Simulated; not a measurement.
A series in volume per atom on MgRh

Results calculated with an electronic-structure code, not measured. Periodic Kohn-Sham DFT of a crystal at fixed atoms; pressure and stress are positive in compression; the energy is the free energy less that of spherical unpolarised free atoms; site moments are those in the method's own spheres, positive along +z.

Cell of the first row (space group Pm-3m, No. 221):
```
cell vectors (Å)
   3.0359     0.0000     0.0000
   0.0000     3.0359     0.0000
   0.0000     0.0000     3.0359
atoms (fractions of the cell vectors)
Mg  0.00000  0.00000  0.00000
Rh  0.50000  0.50000  0.50000
```

Settings of every row: method frozen-core PAW; functional LDA; relativity scalar; k mesh 13x13x13; filling fermi-dirac; smearing width 0.05 eV; wave cutoff 420 eV; paw set soft_2.

Atom start moment: 0 on all atoms.

Limits: PAW files made with PBE.

```
row  volume per atom (Å³)  pressure (GPa)
  1                13.991           1.656
  2                14.289          -1.305
  3                14.586          -3.944
  4                14.735          -5.153
  5                14.884               ?
  6                15.033           -7.37
  7                15.182          -8.385
  8                15.479         -10.247
  9                15.777         -11.902
```

Question: what pressure should row 5 give?

Worked fit of pressure. Take u = (V_r/V)^(2/3) − 1 with V_r = 14.884 Å³ an atom, which is twice the finite (Eulerian) strain; such expansions in the strain, on which the Birch-Murnaghan equation of state is built, carry the rest volume and the bulk modulus. The shown rows have u = 0.04211, 0.02757, 0.01357, 0.00673, -0.00662, -0.01313, -0.02579, -0.0381. Least squares give pressure = −6.2933 + 166.222 × u + 516.43 × u² + 466 × u³ GPa; a parabola predicts inner rows, each left out in turn, worse (root mean square 0.0085 against 0.004 GPa). The rows lie off it by -0.001, 0.003, -0.003, -0.002, 0.001, 0.003, -0.002, 0.000. The pressure vanishes at u = 0.0341, or V = 14.15 Å³ an atom, and there the bulk modulus at fixed shape and fractions is B = −V dP/dV = (2/3)(1 + u) dP/du = 140 GPa. The withheld row has u = 0, so the fit gives −6.2933 + 166.222 × (0) + 516.43 × (0)² + 466 × (0)³ = -6.293 GPa.

The calculation gave -6.293 GPa. The fit meets it to the printed digit.

Timing: 9 timed runs behind this (inputs of 2 atoms) needed 1.8 to 12 s of wall time each (median 2.1 s), on one thread of Arm Neoverse V1 or Intel Xeon 6975P-C (Granite Rapids). Launch command: `dft run input.yaml --threads 1 --pin off --max-ram 3072MiB --backend cpu --events-out ev --progress --plain --runs-dir out`. The hosts were shared, and the program was a development build.
